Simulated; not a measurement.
# Mn2Sb: a series of runs, part 2 of 2

Aim: follow a series of runs on Mn2Sb and read the state that each reaches.

DFT, PAW plane waves, pbe. Earlier steps stand in the parts before.

**4. A run**

input.yaml

```yaml
crystal:
  lattice:
    - [4.078, 0.0, 0.0]
    - [0.0, 4.078, 0.0]
    - [0.0, 0.0, 6.557]
  atoms:
    - { symbol: Mn, position: [0.0, 0.0, 0.0], spin: 4.5 }
    - { symbol: Mn, position: [0.5, 0.5, 0.0], spin: 4.5 }
    - { symbol: Mn, position: [0.5, 0.0, 0.2897], spin: 4.5 }
    - { symbol: Mn, position: [0.0, 0.5, 0.7103], spin: -4.5 }
    - { symbol: Sb, position: [0.5, 0.0, 0.7207] }
    - { symbol: Sb, position: [0.0, 0.5, 0.2793] }
  symmetry: { tolerance: 0.0003 }
hamiltonian:
  xc: pbe
  pseudopotentials: { kind: paw, paw: { folder: soft_1 } }
basis:
  ecutwfc: 420
magnetization:
  spin_polarized: true
scf:
  occupations: { method: fermi_dirac, width: 0.05 }
kpoints:
  mp_grid: { grid: [8, 8, 5], shift: [0, 0, 0] }
output:
  forces: true
  stress: true
  eigenvalues: true
  write_density: true
  write_potential: true
  elf: true
  volumetric_format: npy
```

On the command line:

```bash
dft run input.yaml --threads 2 --pin off --max-ram 5632MiB --backend cpu --events-out ev --progress --plain --runs-dir out
```

What it wrote:

```text
Warning: RAYON_NUM_THREADS=2 ignored (pool sized by the plan → 2); use --threads N
Engine: dft, x86_64-unknown-linux-gnu
Pseudopotentials: kind: paw
Pseudopotential: Mn, paw, valence charge 15, recommended cutoff 420 eV (normal), <dir>
Pseudopotential: Sb, paw, valence charge 15, recommended cutoff 420 eV (normal), <dir>
Functional definition: PBE
  parameter kappa = 0.804
  parameter beta = 0.06672455060314922
  exchange = pbe_x(kappa = kappa, mu = beta*pi^2/3)
  correlation = pbe_c(beta = beta)
Crystal: 6 atoms, lattice volume = 109.043 Å³
Basis set: ecut = 420 eV, 2117 PW (Γ), exchange–correlation on 60×60×90 points (8 copies of the dense FFT grid, shifted against one another)
Bands: 65, of which v1, the nominal top of the filled ones, is band 45 counted from 1 (44 counted from 0)
Symmetry: 8 space group operations
Space group: P4mm (ITA 99), of the structure as read, at distance tolerance 1.4e-3 Å
Magnetic group: BNS 99.163 (UNI 823), of the structure as read, at distance tolerance 1.4e-3 Å
k-points: 45 of 320 (time reversal used)
Non-local potential: Mn, projectors of the file, l = 0: 3, l = 1: 2, l = 2: 3, l = 3: 1
Non-local potential: Sb, projectors of the file, l = 0: 2, l = 1: 2, l = 2: 2, l = 3: 1
PAW form: soft (Blöchl's): semilocal exchange-correlation on the pseudo side does not see the compensation charge
PAW one-centre angular grid: Mn, 590 points (default); XC on 64 Gauss nodes
PAW one-centre angular grid: Sb, 590 points (default); XC on 64 Gauss nodes
Initial density: superposition of atomic densities (chi_scale 0.1, normalization cell)
Starting moments: Σ|m| = 18 μB on 4 of 6 sites
Initial wavefunctions: pseudopotential atomic-orbital guess
Functional: x = pbe(κ = 0.804, μ = 0.2195149727645171), c = pbe(β = 0.06672455060314922)
SCF iter   1: F=—  HF=-28562.612477 eV  |F-HF|=—  |Δ(HF+E_count)|=         —  Δρ=7.37e-2 (↑6.83e-2 ↓7.37e-2)  dr2=3.21e0  dr2_m=4.84e0  M=5.522 μB ∫|m|=13.978 μB  β_m=0.30  ethr=3.10e-3  ⟨swp⟩=6.1  Hψ=22491  notcnv=0  defer=36
Mixer restart at iter 1: flushing history
preconditioner: auto → Kerker (q_TF=auto, 2.642 Å⁻¹)  [metal: Δε(μ)=0.003 eV  Ē_g=7.631 eV  σ=0.050 eV  W_gap=0.01  n_scr=36 (ndim 8)  ℏωp=21.9 eV  f_vac=0.000  D(μ)=5.41/eV (n_scr^D=46)]
spin=Collinear: Kerker preconditioning applied to the charge; magnetization (m = ρ↑ − ρ↓) channel mixes plain (no charge-response kernel on spin).
SCF iter   2: F=—  HF=-28562.913917 eV  |F-HF|=—  |Δ(HF+E_count)|=   3.01e-1  Δρ=5.48e-2 (↑4.07e-2 ↓5.48e-2)  dr2=3.07e0  dr2_m=2.15e0  M=5.577 μB ∫|m|=14.060 μB  β_m=0.62  ethr=3.10e-3  ⟨swp⟩=1.8  Hψ=7307  notcnv=0  defer=289
SCF iter   3: F=—  HF=-28564.108998 eV  |F-HF|=—  |Δ(HF+E_count)|=    1.20e0  Δρ=2.63e-2 (↑2.63e-2 ↓1.84e-2)  dr2=9.56e-1  dr2_m=4.41e-1  M=5.027 μB ∫|m|=13.445 μB  β_m=0.65  ethr=3.10e-3  ⟨swp⟩=2.5  Hψ=8240  notcnv=0  defer=810
SCF iter   4: F=—  HF=-28563.719143 eV  |F-HF|=—  |Δ(HF+E_count)|=   3.90e-1  Δρ=8.80e-3 (↑8.80e-3 ↓4.82e-3)  dr2=2.77e-1  dr2_m=3.46e-2  M=5.131 μB ∫|m|=13.514 μB  β_m=0.67  ethr=1.06e-3  ⟨swp⟩=2.4  Hψ=8552  notcnv=0  defer=757
SCF iter   5: F=—  HF=-28563.727596 eV  |F-HF|=—  |Δ(HF+E_count)|=         —  Δρ=5.10e-3 (↑5.10e-3 ↓4.64e-3)  dr2=9.10e-2  dr2_m=8.64e-4  M=5.035 μB ∫|m|=13.381 μB  β_m=0.67  ethr=3.08e-4  ⟨swp⟩=2.1  Hψ=7094  notcnv=0  defer=757
Mixer restart at iter 5: flushing history
SCF iter   6: F=—  HF=-28563.780252 eV  |F-HF|=—  |Δ(HF+E_count)|=   5.27e-2  Δρ=4.22e-3 (↑4.22e-3 ↓4.15e-3)  dr2=1.34e-2  dr2_m=1.36e-2  M=5.148 μB ∫|m|=13.494 μB  β_m=0.66  ethr=1.01e-4  ⟨swp⟩=2.1  Hψ=10792  notcnv=0  defer=746
SCF iter   7: F=—  HF=-28563.776916 eV  |F-HF|=—  |Δ(HF+E_count)|=   3.34e-3  Δρ=2.33e-3 (↑1.39e-3 ↓2.33e-3)  dr2=1.84e-2  dr2_m=3.87e-4  M=5.113 μB ∫|m|=13.468 μB  β_m=0.76  ethr=1.49e-5  ⟨swp⟩=2.0  Hψ=10730  notcnv=0  defer=742
SCF iter   8: F=—  HF=-28563.777974 eV  |F-HF|=—  |Δ(HF+E_count)|=   1.06e-3  Δρ=3.06e-3 (↑3.06e-3 ↓8.89e-4)  dr2=4.52e-3  dr2_m=3.57e-3  M=5.199 μB ∫|m|=13.573 μB  β_m=0.88  ethr=1.49e-5  ⟨swp⟩=2.0  Hψ=10040  notcnv=0  defer=742
SCF iter   9: F=—  HF=-28563.779336 eV  |F-HF|=—  |Δ(HF+E_count)|=   1.36e-3  Δρ=2.04e-3 (↑2.04e-3 ↓1.42e-3)  dr2=7.18e-3  dr2_m=1.16e-3  M=5.201 μB ∫|m|=13.569 μB  β_m=0.78  ethr=5.02e-6  ⟨swp⟩=2.0  Hψ=10237  notcnv=0  defer=742
SCF iter  10: F=—  HF=-28563.778376 eV  |F-HF|=—  |Δ(HF+E_count)|=   9.59e-4  Δρ=1.22e-3 (↑1.22e-3 ↓2.59e-4)  dr2=1.72e-3  dr2_m=4.10e-4  M=5.198 μB ∫|m|=13.571 μB  β_m=0.75  ethr=5.02e-6  ⟨swp⟩=2.0  Hψ=10098  notcnv=0  defer=742
SCF iter  11: F=—  HF=-28563.778144 eV  |F-HF|=—  |Δ(HF+E_count)|=   2.33e-4  Δρ=1.97e-4 (↑1.97e-4 ↓1.13e-4)  dr2=3.94e-5  dr2_m=2.08e-5  M=5.191 μB ∫|m|=13.562 μB  β_m=0.76  ethr=1.91e-6  ⟨swp⟩=2.0  Hψ=6547  notcnv=0  defer=742
SCF iter  12: F=—  HF=-28563.778148 eV  |F-HF|=—  |Δ(HF+E_count)|=   4.51e-6  Δρ=8.04e-5 (↑8.04e-5 ↓4.82e-5)  dr2=9.06e-6  dr2_m=2.64e-6  M=5.193 μB ∫|m|=13.563 μB  β_m=0.88  ethr=4.38e-8  ⟨swp⟩=2.1  Hψ=7039  notcnv=0  defer=742
SCF iter  13: F=—  HF=-28563.778152 eV  |F-HF|=—  |Δ(HF+E_count)|=   3.19e-6  Δρ=6.25e-5 (↑6.25e-5 ↓5.05e-5)  dr2=6.74e-6  dr2_m=1.42e-6  M=5.195 μB ∫|m|=13.564 μB  β_m=0.72  ethr=1.01e-8  ⟨swp⟩=2.1  Hψ=9361  notcnv=0  defer=742
SCF iter  14: F=—  HF=-28563.778151 eV  |F-HF|=—  |Δ(HF+E_count)|=   9.98e-7  Δρ=2.40e-5 (↑2.40e-5 ↓1.26e-5)  dr2=4.93e-7  dr2_m=2.05e-7  M=5.195 μB ∫|m|=13.564 μB  β_m=0.86  ethr=7.49e-9  ⟨swp⟩=2.0  Hψ=9134  notcnv=0  defer=742
SCF iter  15: F=—  HF=-28563.778151 eV  |F-HF|=—  |Δ(HF+E_count)|=   3.03e-7  Δρ=1.79e-5 (↑1.79e-5 ↓8.81e-6)  dr2=3.68e-7  dr2_m=1.18e-7  M=5.195 μB ∫|m|=13.565 μB  β_m=0.93  ethr=5.47e-10  ⟨swp⟩=2.0  Hψ=9109  notcnv=0  defer=742
SCF iter  16: F=—  HF=-28563.778151 eV  |F-HF|=—  |Δ(HF+E_count)|=   3.78e-8  Δρ=2.45e-6 (↑1.74e-6 ↓2.45e-6)  dr2=1.57e-8  dr2_m=2.77e-9  M=5.195 μB ∫|m|=13.565 μB  β_m=0.96  ethr=4.08e-10  ⟨swp⟩=2.1  Hψ=8084  notcnv=0  defer=742
SCF iter  17: F=-28563.778151 eV  HF=-28563.778151 eV  |F-HF|=2.37e-8  |Δ(HF+E_count)|=   2.75e-9  Δρ=1.88e-6 (↑1.88e-6 ↓1.36e-6)  dr2=2.47e-8  dr2_m=1.08e-10  M=5.195 μB ∫|m|=13.565 μB  ethr=1.75e-11  ⟨swp⟩=12.4  Hψ=37552  notcnv=0
SCF 1 converged in 17 iterations: F = -28563.778151 eV  dr2 = 2.47e-8
WARN: an SCF from antiferromagnetic starting moments (-4.50, 4.50, 4.50, -4.50, 0.00, 0.00 Bohr magnetons, atom by atom) was not made, by what the run has read of turns of its moments that order reads lower: the deck asks for what bars it, or types moments that do (magnetization.spin_polarized, in the input reference, names some of the keys), or the run goes by scf.lower_state_search: light, the default, which as a rule tries one only behind a close that has lost an order of both signs, or on which an open d or half-filled 4f shell of a PAW file has lost a moment that was set nearer to Hund's than to what is left; or, under a Hubbard U, one that names an f shell that the input leaves bare beside given moments, or a larger moment for a shell of low spin that is given one. standard, with a start from the atoms, tries one behind each close (in a relaxation, ahead of its steps or at their end). To set out from that order, type those moments (crystal.atoms[].spin; where shells were raised to Hund's moment, beside crystal.symmetry.detect: false) under scf.lower_state_search: light. The bands of the close that named these starting moments, or of the one ahead of a search that led to it (under cold or Methfessel-Paxton smearing those of the Gaussian ahead of it) read a cost of -179.17 meV for the turn to them, carried on from a small turn (-179.17 by the pairs of d shells alone)
SCF converged after 17 iterations
Magnetization: 5.1951 μB (47.5976 up, 42.4024 down)
Absolute magnetization: 13.5716 μB (∫|ρ↑−ρ↓|, with the PAW one-centre terms)
Spin contamination: 3.9615 ħ² per cell (⟨S²⟩ above its minimum at these occupations)
Per-site moments (μB) at R_I (Å): [(2.6996658472111266, 1.1305388217306287), (2.6996658472111252, 1.1305388217306287), (3.6379592832695207, 1.1495258376989912), (-3.7384536450259107, 1.1495258376989912), (-0.05280349020650614, 1.1305388217306287), (-0.06100563234360838, 1.1305388217306287)]
Free energy (F): -28563.778151 eV
Harris-Foulkes:  -28563.778151 eV  (|F-HF|=2.37e-8)
Internal energy: -28563.738725 eV  (E = F + TS)
E sigma→0 (E₀):  -28563.758438 eV
Entropy (-TS):   -0.039426 eV (-6.571 meV/atom)
Fermi energy:    13.781420 eV
--- Per-component energies (eV) ---
  E_band       = -1241.478757
  E_kinetic    = 1593.060153
  E_local      = -12391.281178  (includes V_loc(G=0)·N_el)
  E_nonlocal   = 2636.796570
  E_hartree    = 4898.069616
  E_xc         = -628.385397
  E_vxc        = -732.321053  (∫ρ·V_xc dr)
  E_paw        = -14415.608597  (= ΣΔE_a)
  E_vpaw       = -2143.883470  (= ΣTr[D̂ρ^β])
  E_aug_tail   = 0.000689  (compensation charges beyond the density's cutoff)
  E_ewald      = -10256.390580
  E_smearing   = -0.039426  (= −TS)
  E_closure    = 0.000000  (closes the sum)
  Σ components = -28563.778151   (vs F -28563.778151, Δ=0.00e0)
--- Forces (eV/Å), atoms counted from 1 ---
  atom   1  Mn    -0.00000000     0.00000000    -0.06803386
  atom   2  Mn     0.00000000     0.00000000    -0.06803386
  atom   3  Mn     0.00000000     0.00000000     0.05227724
  atom   4  Mn    -0.00000000     0.00000000     0.07636420
  atom   5  Sb     0.00000000     0.00000000    -0.15406997
  atom   6  Sb    -0.00000000     0.00000000     0.16148866
  max |Σ_I F_I| component: 7.60e-6 eV/Å
--- Stress (GPa, compression-positive) ---
       -4.332512       0.000000       0.000000
        0.000000      -4.332512       0.000000
        0.000000       0.000000      -4.017107
  P = ⅓ Tr σ = -4.2274 GPa (-42.274 kbar)
--- Band table (eV; the first three rows and the last of 90) ---
  k-point 0 ↑: bands = ["-67.1410", "-66.5245", "-66.5099", "-63.5527", "-35.9260", "-35.9260", "-35.8640", "-35.3572", "-35.3424", "-35.3249", "-35.3249", "-35.1593", "-35.1593", "-32.4124", "-32.3625", "-32.3625", "-15.1675", "-15.1655", "-15.1372", "-15.1372", "-15.1312", "-15.0883", "-15.0837", "-15.0551", "-15.0551", "-15.0492", "2.2956", "3.9115", "7.9786", "9.9658", "10.2028", "10.2028", "10.5628", "10.8382", "10.9449", "11.4551", "11.4551", "11.6716", "11.6881", "11.6881", "11.9990", "12.1494", "12.7114", "12.7114", "12.8034", "13.2809", "13.7092", "13.9854", "14.4453", "14.5447", "14.5447", "15.0747", "15.5830", "15.5830", "16.1207", "17.3274", "18.7852", "19.5845", "19.5845", "20.0782", "20.1614", "21.2581", "22.4319", "22.4319", "22.6504"]
  k-point 1 ↑: bands = ["-67.1410", "-66.5245", "-66.5099", "-63.5527", "-35.9260", "-35.9260", "-35.8640", "-35.3572", "-35.3424", "-35.3249", "-35.3249", "-35.1593", "-35.1593", "-32.4124", "-32.3625", "-32.3625", "-15.1675", "-15.1655", "-15.1372", "-15.1372", "-15.1311", "-15.0883", "-15.0837", "-15.0551", "-15.0551", "-15.0492", "2.4103", "3.6942", "8.1925", "9.7946", "10.2028", "10.2028", "10.5877", "10.8419", "11.1217", "11.3637", "11.3637", "11.6656", "11.8002", "11.8002", "11.9879", "12.1046", "12.7270", "12.7270", "12.8031", "13.0848", "13.7092", "13.9914", "14.4480", "14.4633", "14.4633", "15.2744", "15.5915", "15.5915", "16.3209", "17.3085", "18.7795", "19.2551", "19.7414", "19.7414", "19.8524", "21.7873", "22.6012", "22.6012", "23.5940"]
  k-point 2 ↑: bands = ["-67.1410", "-66.5246", "-66.5100", "-63.5527", "-35.9260", "-35.9260", "-35.8640", "-35.3572", "-35.3424", "-35.3249", "-35.3249", "-35.1593", "-35.1593", "-32.4124", "-32.3625", "-32.3625", "-15.1675", "-15.1655", "-15.1372", "-15.1372", "-15.1310", "-15.0884", "-15.0837", "-15.0551", "-15.0551", "-15.0491", "2.7354", "3.2196", "8.6935", "9.3079", "10.2032", "10.2032", "10.6311", "10.8480", "11.2696", "11.2696", "11.5433", "11.6558", "11.9434", "11.9434", "11.9695", "12.0300", "12.7265", "12.7265", "12.7937", "12.8027", "13.7092", "14.0007", "14.3744", "14.3744", "14.4524", "15.4290", "15.5622", "15.5622", "16.5317", "17.3148", "18.6536", "18.7695", "19.6370", "20.1444", "20.1444", "22.2382", "22.2382", "22.5537", "22.6807"]
  k-point 44 ↓: bands = ["-67.5110", "-63.6021", "-63.6021", "-63.2406", "-36.3113", "-36.2452", "-36.2452", "-32.4842", "-32.4728", "-32.4728", "-32.4285", "-32.3794", "-32.3156", "-32.1021", "-32.1021", "-32.0169", "-15.1969", "-15.1794", "-15.1483", "-15.1483", "-15.1302", "-15.0955", "-15.0766", "-15.0766", "-15.0719", "-15.0716", "4.3475", "4.3789", "8.9456", "8.9456", "9.6579", "9.6579", "9.9346", "10.5631", "11.2316", "11.2316", "11.3428", "11.5042", "11.8757", "12.4437", "12.4762", "13.2526", "13.2526", "14.4881", "14.4936", "14.4936", "14.9791", "15.0388", "15.0388", "15.1879", "15.3340", "15.6716", "16.1498", "16.1498", "17.4755", "18.0850", "19.3874", "19.5529", "19.5529", "19.9533", "20.9275", "20.9275", "25.9603", "25.9603", "26.4395"]
```

Caution: the run may have ended on a state that is not the lowest.

Run time: 66 s. Hardware: 2 threads of Intel Xeon Platinum 8488C (Sapphire Rapids), shared host; peak memory 0.76 GiB.

Density in a lattice plane of the grid's cell (edges 4.08 and 6.56 Å, at 0.000 of the third edge), which holds Mn and Sb.

Ten even steps from ' ' (0.04 e/Å³) to '@' (30.69 e/Å³):
```
++--                      --
                            
                            
            ......          
          ..--==--..        
          ..--==--..        
            ..::..          
                            
                            
                            
                            
                            
            ::--::          
          ..++%%++..        
          ..--**--..        
              ..            
                            
                            
++--                      --
@@++..                  ..++
```
Columns run along the first of these edges and rows up along the second, over one cell in 14 and 20 even steps from the bottom left corner. Atoms in the plane (fractional): Mn at (0.00, 0.00), Mn at (0.50, 0.29), Sb at (0.50, 0.72).

ELF in the same plane.

Values, 12 rows by 8 columns:
```
0.51 0.31 0.20 0.40 0.39 0.40 0.20 0.31
0.15 0.23 0.45 0.33 0.24 0.33 0.45 0.23
0.24 0.41 0.41 0.12 0.04 0.12 0.41 0.41
0.17 0.36 0.43 0.18 0.04 0.18 0.43 0.36
0.08 0.22 0.52 0.48 0.42 0.48 0.52 0.22
0.05 0.10 0.30 0.47 0.50 0.47 0.30 0.10
0.09 0.11 0.14 0.18 0.26 0.18 0.14 0.11
0.19 0.19 0.15 0.49 0.71 0.49 0.15 0.19
0.27 0.27 0.16 0.49 0.72 0.49 0.16 0.27
0.16 0.20 0.24 0.19 0.27 0.19 0.24 0.20
0.51 0.32 0.19 0.29 0.24 0.29 0.19 0.32
0.81 0.53 0.14 0.26 0.29 0.26 0.14 0.53
```
Columns run along the first of these edges and rows up along the second, over one cell in 8 and 12 even steps from the bottom left corner. Atoms in the plane (fractional): Mn at (0.00, 0.00), Mn at (0.50, 0.29), Sb at (0.50, 0.72).

Both are smooth fields of the valence electrons: close to the nuclei they are not physical.

Spin density (up less down) in a lattice plane of the grid's cell (edges 4.08 and 6.56 Å, at 0.000 of the third edge), which holds Mn and Sb.

Ten even steps from '0' (-0.03 e/Å³) to '9' (7.05 e/Å³):
```
42000000000002
00000000000000
00000000000000
00000000000000
00000000000000
00000000000000
00000000000000
00000000000000
00000000000000
00000000000000
00000000000000
00000000000000
00000024200000
00000169610000
00000146410000
00000011100000
00000000000000
00000000000000
42000000000002
84100000000014
```
Columns run along the first of these edges and rows up along the second, over one cell in 14 and 20 even steps from the bottom left corner. Atoms in the plane (fractional): Mn at (0.00, 0.00), Mn at (0.50, 0.29), Sb at (0.50, 0.72).

The highest ELF values outside the cores: 0.64 on the Sb–Mn line, 1.4 Å from Sb; 0.60 beside Sb, off the lines to its neighbours, 1.3 Å from Sb.

**5. A run**

input.yaml: that of step 4 with these lines changed.

```diff
@@ -7,5 +7,5 @@
     - { symbol: Mn, position: [0.0, 0.0, 0.0], spin: 4.5 }
-    - { symbol: Mn, position: [0.5, 0.5, 0.0], spin: 4.5 }
+    - { symbol: Mn, position: [0.5, 0.5, 0.0], spin: -4.5 }
     - { symbol: Mn, position: [0.5, 0.0, 0.2897], spin: 4.5 }
-    - { symbol: Mn, position: [0.0, 0.5, 0.7103], spin: -4.5 }
+    - { symbol: Mn, position: [0.0, 0.5, 0.7103], spin: 4.5 }
     - { symbol: Sb, position: [0.5, 0.0, 0.7207] }
@@ -28,5 +28 @@
   eigenvalues: true
-  write_density: true
-  write_potential: true
-  elf: true
-  volumetric_format: npy
```

On the command line:

```bash
dft run input.yaml --threads 2 --pin off --max-ram 5632MiB --backend cpu --events-out ev --progress --plain --runs-dir out
```

What it wrote, shortened:

```text
Warning: RAYON_NUM_THREADS=2 ignored (pool sized by the plan → 2); use --threads N
[...]
[... 4 set-up lines as earlier in the session ...]
[...]
Crystal: 6 atoms, lattice volume = 109.043 Å³
Basis set: ecut = 420 eV, 2117 PW (Γ), exchange–correlation on 60×60×90 points (8 copies of the dense FFT grid, shifted against one another)
[...]
WARN: an SCF from antiferromagnetic starting moments (-4.50, -4.50, 4.50, 4.50, 0.00, 0.00 Bohr magnetons, atom by atom) was not made, by what the run has read of turns of its moments that order reads lower: the deck asks for what bars it, or types moments that do [...]
Fermi energy:    13.836578 eV
[...]
--- Forces (eV/Å), atoms counted from 1 ---
  atom   1  Mn     0.00000000     0.00000000     0.00000000
  atom   2  Mn    -0.00000000     0.00000000     0.00000000
  atom   3  Mn     0.00000000     0.00000000    -0.16220415
  atom   4  Mn    -0.00000000     0.00000000     0.16220415
  atom   5  Sb    -0.00000000     0.00000000    -0.07952955
  atom   6  Sb     0.00000000     0.00000000     0.07952955
[...]
--- Stress (GPa, compression-positive) ---
       -4.043434       0.000000      -0.000000
        0.000000      -4.043434       0.000000
       -0.000000       0.000000      -3.803690
  P = ⅓ Tr σ = -3.9635 GPa (-39.635 kbar)
--- Band table (eV; the first three rows and the last of 90) ---
[...]
```

Caution: the run may have ended on a state that is not the lowest.

Run time: 8.4 min. Hardware: 2 threads of Intel Xeon Platinum 8488C (Sapphire Rapids), shared host; peak memory 2 GiB.

**6. Results**

What follows sums up all 2 parts.

| step | level | volume (Å³/atom) | pressure (GPa) | largest spin moment (μB) | time |
| --- | --- | --- | --- | --- | --- |
| 2 | DFT, PAW plane waves, pbe | 18.174 | -3.8 | 3.63 | 32 s |
| 3 | DFT, PAW plane waves, pbe | 18.174 | -4.3 | 3.62 | 1.7 min |
| 4 | DFT, PAW plane waves, pbe | 18.174 | -4.2 | 3.74 | 66 s |
| 5 | DFT, PAW plane waves, pbe | 18.174 | -4.0 | 3.66 | 8.4 min |

Each row holds for the state that its run reached, which need not be the ground state, so the rows aren't joined into a trend here.
